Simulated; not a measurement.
## Relaxation: YTe

Run with:

```bash
dft run input.yaml --threads 1 --pin off --max-ram 2560MiB --backend cpu --events-out ev --progress --plain --runs-dir out
```

input.yaml:

```yaml
crystal:
  lattice:
    - [0.0, 3.07801171, 3.07801171]
    - [3.07801171, 0.0, 3.07801171]
    - [3.07801171, 3.07801171, 0.0]
  atoms:
    - { symbol: "Y", position: [0.0, 0.0, 0.0] }
    - { symbol: Te, position: [0.5, 0.5, 0.5] }
  symmetry: { tolerance: 0.0003 }
kpoints:
  mp_grid: { grid: [5, 5, 5], shift: [0, 0, 0] }
magnetization:
  spin_polarized: false
scf:
  occupations: { method: fermi_dirac }
  mixing: { algorithm: anderson, beta: 0.005, ndim: 1 }
  max_iter: 80
hamiltonian:
  pseudopotentials: { kind: paw }
  xc: r2scan
basis:
  ecutwfc: 500
output:
  forces: true
  stress: true
  eigenvalues: true
relax:
  max_steps: 40
  cell: {}
```

Origin of the cell: a database entry, scaled a little.

The smearing width isn't typed, so it takes its default of 0.1 eV.

Output (shortened):

```
The last accepted step is kept in <dir> (removed where the run ends without a failure and the disk answers)
Pseudopotentials: kind: paw
Pseudopotential: Y, paw, valence charge 11, recommended cutoff 500 eV (meta_gga), Y.paw
Pseudopotential: Te, paw, valence charge 16, recommended cutoff 500 eV (meta_gga), Te.paw
Functional definition: r2SCAN
  exchange = r2scan_x(k0 = k0, k1 = k1, a1 = a1)
  correlation = r2scan_c
Crystal: 2 atoms, lattice volume = 58.323 Å³
Basis set: ecut = 500 eV, 1459 PW (Γ), exchange–correlation on 128×128×128 points (64 copies of the dense FFT grid, shifted against one another)
Bands: 18, of which v1, the nominal top of the filled ones, is band 14 counted from 1 (13 counted from 0)
Symmetry: 48 space group operations
[… 8 lines left out …]
Initial density: superposition of atomic densities (neutral atoms: chi_scale 0, normalization atom), corrected by the library's trained network
Functional: x = r2scan, c = r2scan; τ floored in thin density (d = 2e-4 eV/Å³)
SCF iter   1: F=—  HF=-10857.598881 eV  Δρ=4.31e-3  dr2=1.45e-2  dr2_τ=3.84e-3
SCF iter   2: F=—  HF=-10857.644744 eV  Δρ=4.71e-3  dr2=1.85e-2  dr2_τ=6.39e-5  defer=6
SCF iter   3: F=—  HF=-10857.644781 eV  Δρ=4.70e-3  dr2=1.84e-2  dr2_τ=9.12e-5  defer=6
SCF iter   4: F=—  HF=-10857.644731 eV  Δρ=4.67e-3  dr2=1.82e-2  dr2_τ=9.16e-5  defer=6
[… 28 lines left out …]
SCF iter  33: F=—  HF=-10857.641769 eV  Δρ=1.09e-3  dr2=7.45e-4  dr2_τ=2.14e-4
SCF iter  34: F=—  HF=-10857.641476 eV  Δρ=1.28e-4  dr2=1.19e-5  dr2_τ=1.27e-6
SCF iter  35: F=-10857.641470 eV  HF=-10857.641470 eV  Δρ=5.27e-6  dr2=3.12e-8  dr2_τ=6.01e-10
SCF iter  36: F=-10857.641470 eV  HF=-10857.641470 eV  Δρ=5.27e-6  dr2=3.11e-8  dr2_τ=6.00e-10
relax step   1: F+E_penalty+E_count = -10857.641470 eV  Δ(F+E_penalty+E_count) = +0.000e0 eV  max|allowed force component| = 0.0 eV/Å  Δτ_max = 0.0000 Å  P = +0.357 GPa  Ω = 58.323 Å³  (36 SC […]
relax step   2: F+E_penalty+E_count = -10857.641445 eV  Δ(F+E_penalty+E_count) = +2.473e-5 eV  max|allowed force component| = 0.0 eV/Å  Δτ_max = 0.0000 Å  P = -0.311 GPa  Ω = 58.917 Å³  energ […]
relax step   3: F+E_penalty+E_count = -10857.641764 eV  Δ(F+E_penalty+E_count) = -3.192e-4 eV  max|allowed force component| = 0.0 eV/Å  Δτ_max = 0.0000 Å  P = -0.003 GPa  Ω = 58.639 Å³  energ […]
relax step   4: F+E_penalty+E_count = -10857.641829 eV  Δ(F+E_penalty+E_count) = -6.495e-5 eV  max|allowed force component| = 0.0 eV/Å  Δτ_max = 0.0000 Å  P = -0.002 GPa  Ω = 58.639 Å³  stress off target by 2.40e-3 GPa […]
SCF 4 converged in 35 iterations: F = -10857.641829 eV  dr2 = 7.23e-15
basis re-selected at this cell: Δ(F+E_penalty+E_count) = -6.495e-5 eV, ΔP = +0.000 GPa vs the last step (what re-selecting the basis moved, of the pressure what is left beyond the Pulay corre […]
SCF converged after 35 iterations
Free energy (F): -10857.641829 eV
Harris-Foulkes:  -10857.641829 eV  (|F-HF|=3.64e-12)
Internal energy: -10857.598245 eV  (E = F + TS)
E sigma→0 (E₀):  -10857.620037 eV
Entropy (-TS):   -0.043584 eV (-21.792 meV/atom)
[… 18 lines left out …]
--- Forces (eV/Å), atoms counted from 1 ---
  atom   1  Y     -0.000000    -0.000000    -0.000000
  atom   2  Te     0.000000    -0.000000     0.000000
  max |Σ_I F_I| component: 0.0 eV/Å
--- Stress (GPa, compression-positive) ---
       -0.002402       0.000000      -0.000000
        0.000000      -0.002402       0.000000
       -0.000000       0.000000      -0.002402
  P = ⅓ Tr σ = -0.0024 GPa (-0.024 kbar)
--- Relaxed structure (3 steps of the walk, 3 accepted, 1 SCFs on fresh bases) ---
  F+E_penalty+E_count = -10857.641829 eV   max|allowed force component| = 0.0 eV/Å   (the final SCF, on the basis selected at the relaxed cell)
```

What went wrong?

It holds mixing far too weak: `scf.mixing` typed as { algorithm: anderson, beta: 0.005, ndim: 1 }. The run converged. It reached the result of a sound input all the same, in 139 SCF iterations against 19.

It ran for 21 s on 1 thread of Intel(R) Xeon(R) 6975P-C (Granite Rapids), with other jobs on the host, peak memory 0.55 GiB, from the program's own first density.
